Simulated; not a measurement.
**Polymorphs and borrowed structures of Rb₂PtH₆**

Rb₂PtH₆ was placed in 5 structures, taken from a database of computed structures, borrowed from other compounds or built from prototypes, and relaxed with PBEsol and then r2SCAN+rVV10, symmetry kept. Energies are static, from a final single point; gaps are the least over its mesh and special points. Computed values for non-magnetic cells; some structures come from databases, others from prototypes and may be hypothetical.

| start | ends in | volume (Å³/atom) | energy, r2SCAN+rVV10 (meV/atom) | gap, r2SCAN+rVV10 (eV) | shaken (PBEsol) |
| --- | --- | --- | --- | --- | --- |
| Ti2Si6Mo type (No. 21) | Cmmm | 18.45 | 229 | 2.27 | not tested |
| Ce2Ge6Pd type (No. 38) | Amm2 | 14.88 | 453 | unsettled | not tested |
| Yb2Ge6Pd type (No. 38) | Amm2 | 14.89 | 453 | unsettled | not tested |
| database cell Fm-3m (9 atoms) | Fm-3m | 16.53 | 0 | 4.27 | not tested |
| In2Ni6C type (No. 123) | P4/mmm | 13.77 | 470 | metal | not tested |

Energies count from the lowest cell; the last column tells what a randomly displaced small cell does when relaxed without symmetry, which tests only the distortions that fit it.

Of the symmetric cells the lowest is the one started from database cell Fm-3m (9 atoms), which ends in Fm-3m (No. 225), 229 meV an atom below the next (Ti2Si6Mo type (No. 21)). Other structures, not tried here, could lie lower.

The start from Yb2Ge6Pd type (No. 38) relaxes into the same structure as Ce2Ge6Pd type (No. 38).

The cells in order of energy (the first three):
- database cell Fm-3m (9 atoms): Fm-3m, 16.53 Å³ an atom. Rb has 12 H at 3.01 Å; H has 1 Pt at 1.64 Å and 4 Rb at 3.01 Å; Pt has 6 H at 1.64 Å.
- Ti2Si6Mo type (No. 21): Cmmm, 18.45 Å³ an atom. Around Rb lie 4 H at 2.66–2.67 Å; around H lie 1 H at 0.76 Å; around H lie 1 Pt at 1.63 Å and 2 Rb at 2.66–2.67 Å; around Pt lie 4 H at 1.63 Å.
- Ce2Ge6Pd type (No. 38): Amm2, 14.88 Å³ an atom. Rb is surrounded by 10 H at 2.65–3.28 Å; Rb is surrounded by 10 H at 2.81–3.21 Å; H is surrounded by 2 Pt at 1.74 Å and 2 Rb at 2.81 Å; H is surrounded by 2 Pt at 2.03 Å and 2 Rb at 3.13 Å; H is surrounded by 1 H at 0.77 Å and 4 Rb at 3.21–3.28 Å; H is surrounded by 1 H at 0.77 Å and 2 Rb at 2.65 Å; H is surrounded by 1 Pt at 1.62 Å and 4 Rb at 2.86 Å; H is surrounded by 6 Rb at 2.82–3.02 Å (further sites aren't listed).

The lowest symmetric cell:
```yaml
crystal:
  lattice:
    - [0.00000, 4.20537, 4.20537]
    - [4.20537, 0.00000, 4.20537]
    - [4.20537, 4.20537, 0.00000]
  atoms:
    - { symbol: Rb, position: [0.75000, 0.75000, 0.75000] }
    - { symbol: Rb, position: [0.25000, 0.25000, 0.25000] }
    - { symbol: H, position: [0.80479, 0.80479, 0.19521] }
    - { symbol: H, position: [0.19521, 0.80479, 0.19521] }
    - { symbol: H, position: [0.80479, 0.19521, 0.19521] }
    - { symbol: H, position: [0.19521, 0.19521, 0.80479] }
    - { symbol: H, position: [0.80479, 0.19521, 0.80479] }
    - { symbol: H, position: [0.19521, 0.80479, 0.80479] }
    - { symbol: Pt, position: [0.00000, 0.00000, 0.00000] }
```

Spin-orbit coupling is left out, which matters wherever the heavy atoms make up the band edges.

Wall time of the runs with 9 atoms in the input: r2SCAN+rVV10 single point (5 runs), 6.5 to 37 s each; r2SCAN+rVV10 relaxation (5 runs), 18 s to 6.1 min each; PBEsol relaxation (5 runs), 3.5 s to 4.3 min each. They ran on 4 threads of Arm Neoverse N1 or Arm Neoverse V1. Launch command: `dft run input.yaml --threads 4 --pin off --max-ram 4608MiB --backend cpu --events-out ev --progress --plain --runs-dir out`. Each time covers all that its run computed. The hosts were shared, and the program was a development build.
